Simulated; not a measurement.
**Sn4P3 (R-3m)**

The calculation used DFT PBE, scalar-relativistic, plane waves, PAW.

Settings: cutoff 420 eV, Γ-centred mesh 12×12×12 on the computed 7-atom cell, Gaussian smearing of 0.10 eV; no spin polarisation.

The structure is relaxed at this level of theory with its symmetry kept. Whether it is the stable form of this composition wasn't checked.

```
Sn P
1.0
     2.00549    1.15787   12.01121
    -2.00549    1.15787   12.01121
     0.00000   -2.31574   12.01121
Sn P
4 3
Direct
  0.71015 0.71015 0.71015
  0.28985 0.28985 0.28985
  0.86698 0.86698 0.86698
  0.13302 0.13302 0.13302
  0.00000 0.00000 0.00000
  0.57142 0.57142 0.57142
  0.42858 0.42858 0.42858
```

(1) Formation energy from the elements' standard states (uncorrected)?

(2) Density of states at the Fermi level?

(3) Löwdin character within 0.5 eV of the Fermi level?

(4) Bader charges (e)?

Results:

(1) -0.045 eV/atom.

(2) 2.17 states/eV per cell.

(3) P 3p 37 %, Sn 5p 35 %, Sn 5s 20 %.

(4) Sn (2 in the cell) 0.82, Sn (2 in the cell) 0.56, P (1 in the cell) -0.96, P (2 in the cell) -0.89.

Cost: 1 run of about 7.6 core-minutes, on Arm Neoverse V1 (shared hosts).